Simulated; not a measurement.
# Two inputs for Ca₂Ga₂SiO₇

This input was run with an electronic-structure code:

```yaml
crystal:
  lattice:
    - [5.1685060392, 0.0, 0.0]
    - [0.0, 7.89357, 0.0]
    - [-0.0168882431, 0.0, 7.9184953417]
  atoms:
    - { symbol: Ca, position: [0.516821, 0.342943, 0.922749] }
    - { symbol: Ca, position: [0.483179, 0.842943, 0.077251] }
    - { symbol: Ca, position: [0.514355, 0.664167, 0.602397] }
    - { symbol: Ca, position: [0.485645, 0.164167, 0.397603] }
    - { symbol: Ga, position: [0.000173, 0.501526, 0.251141] }
    - { symbol: Ga, position: [0.999827, 0.001526, 0.748859] }
    - { symbol: Ga, position: [0.965101, 0.142999, 0.107029] }
    - { symbol: Ga, position: [0.034899, 0.642999, 0.892971] }
    - { symbol: Si, position: [0.946047, 0.857079, 0.394033] }
    - { symbol: Si, position: [0.053953, 0.357079, 0.605967] }
    - { symbol: O, position: [0.192569, 0.488846, 0.74228] }
    - { symbol: O, position: [0.807431, 0.988846, 0.25772] }
    - { symbol: O, position: [0.198117, 0.405851, 0.424285] }
    - { symbol: O, position: [0.801883, 0.905851, 0.575715] }
    - { symbol: O, position: [0.217527, 0.586935, 0.089021] }
    - { symbol: O, position: [0.782473, 0.086935, 0.910979] }
    - { symbol: O, position: [0.780991, 0.337498, 0.169261] }
    - { symbol: O, position: [0.219009, 0.837498, 0.830739] }
    - { symbol: O, position: [0.80463, 0.673083, 0.349729] }
    - { symbol: O, position: [0.19537, 0.173083, 0.650271] }
    - { symbol: O, position: [0.312611, 0.139512, 0.115242] }
    - { symbol: O, position: [0.687389, 0.639512, 0.884758] }
    - { symbol: O, position: [0.257767, 0.85956, 0.395559] }
    - { symbol: O, position: [0.742233, 0.35956, 0.604441] }
kpoints:
  mp_grid: { grid: [4, 2, 2] }
scf:
  occupations: { method: fermi_dirac, width: 0.02 }
  mixing: { algorithm: anderson, beta: 0.5 }
hamiltonian:
  xc: pbe
  pseudopotentials: { kind: paw }
output:
  forces: true
  stress: true
  populations: true
  efg:
    quadrupole_moments_barn: { Ca: -0.0408, Ga: 0.107, O: -0.02558 }
    contact_densities: true
```

```sh
dft run input.yaml --threads 1 --pin off --max-ram 2560MiB --backend cpu --events-out ev --progress --plain --runs-dir out
```

It converged. Of its output the block on the nuclei alone is shown, without the SCF iterations, energies, forces and stress (one atom of each set):

```
--- PAW observables at the nuclei: V_zz in 10²¹ V/m², potentials from the cell's mean, atoms counted from 1 ---
  atom   1  Ca V_zz =    -3.384439   η = 0.3171   by run symmetry: allowed   C_q = +3.3389 MHz
            electrostatic potential = -2214.617677 V   contact ρ = 41252.696982 e/Å³
  atom   3  Ca V_zz =    -2.724517   η = 0.4473   by run symmetry: allowed   C_q = +2.6878 MHz
            electrostatic potential = -2214.399935 V   contact ρ = 41252.491003 e/Å³
  atom   5  Ga V_zz =    +3.957490   η = 0.6869   by run symmetry: allowed   C_q = +10.2390 MHz
            electrostatic potential = -4130.361514 V   contact ρ = 187388.946435 e/Å³
  atom   7  Ga V_zz =    -8.329916   η = 0.5276   by run symmetry: allowed   C_q = -21.5516 MHz
            electrostatic potential = -4130.558343 V   contact ρ = 187392.683827 e/Å³
  atom   9  Si V_zz =    -2.983357   η = 0.0375   by run symmetry: allowed
            electrostatic potential = -1358.185372 V   contact ρ = 12803.297349 e/Å³
  atom  11  O  V_zz =    +5.312295   η = 0.5706   by run symmetry: allowed   C_q = -3.2858 MHz
            electrostatic potential = -621.753979 V   contact ρ = 2155.469241 e/Å³
  atom  13  O  V_zz =    +5.574957   η = 0.7819   by run symmetry: allowed   C_q = -3.4482 MHz
            electrostatic potential = -621.824726 V   contact ρ = 2155.782181 e/Å³
  atom  15  O  V_zz =    -5.725076   η = 0.8150   by run symmetry: allowed   C_q = +3.5411 MHz
            electrostatic potential = -622.212971 V   contact ρ = 2157.053952 e/Å³
  atom  17  O  V_zz =    -5.544801   η = 0.8546   by run symmetry: allowed   C_q = +3.4296 MHz
            electrostatic potential = -622.213687 V   contact ρ = 2156.910840 e/Å³
  atom  19  O  V_zz =    +5.626257   η = 0.8478   by run symmetry: allowed   C_q = -3.4800 MHz
            electrostatic potential = -621.852857 V   contact ρ = 2155.871461 e/Å³
  atom  21  O  V_zz =    +7.190314   η = 0.1013   by run symmetry: allowed   C_q = -4.4474 MHz
            electrostatic potential = -622.884814 V   contact ρ = 2157.338230 e/Å³
  atom  23  O  V_zz =    +4.253248   η = 0.2352   by run symmetry: allowed   C_q = -2.6307 MHz
            electrostatic potential = -622.639334 V   contact ρ = 2156.576004 e/Å³
```

(1) Can these gradients be trusted, and how do they compare with a run on standard settings?

Answers

(1) They agree with the standard run. Against the standard input the change is `scf.mixing.algorithm`: not typed → anderson; `scf.mixing.beta`: not typed → 0.5; `kpoints.mp_grid.grid`: [5, 3, 3] → [4, 2, 2]. A site carries the number of its first atom; V_zz in 10²¹ V/m².

| site | atom | V_zz standard | η standard | V_zz here | η here |
| --- | --- | --- | --- | --- | --- |
| Ca1 | 1 | -3.38 | 0.32 | -3.38 | 0.32 |
| Ca3 | 3 | -2.72 | 0.45 | -2.72 | 0.45 |
| Ga5 | 5 | 3.96 | 0.69 | 3.96 | 0.69 |
| Ga7 | 7 | -8.33 | 0.53 | -8.33 | 0.53 |
| Si | 9 | -2.98 | 0.04 | -2.98 | 0.04 |
| O11 | 11 | 5.32 | 0.57 | 5.31 | 0.57 |
| O13 | 13 | 5.58 | 0.78 | 5.57 | 0.78 |
| O15 | 15 | -5.72 | 0.82 | -5.73 | 0.82 |
| O17 | 17 | -5.54 | 0.86 | -5.54 | 0.85 |
| O19 | 19 | 5.63 | 0.85 | 5.63 | 0.85 |
| O21 | 21 | 7.19 | 0.10 | 7.19 | 0.10 |
| O23 | 23 | 4.25 | 0.23 | 4.25 | 0.24 |

No V_zz moves by more than 0.01. SCF iterations: 8 and 8. In the changed run the k-mesh is coarser than the standard one, yet the gradients stay close to the reference.

Run times: of two timed runs behind this (inputs of 24 atoms), the shorter took 39 s of wall time and the longer 1.7 min, on one thread of AMD EPYC 7R13 (Zen 3). The hosts were shared, so the times are rough. The program was a development build.
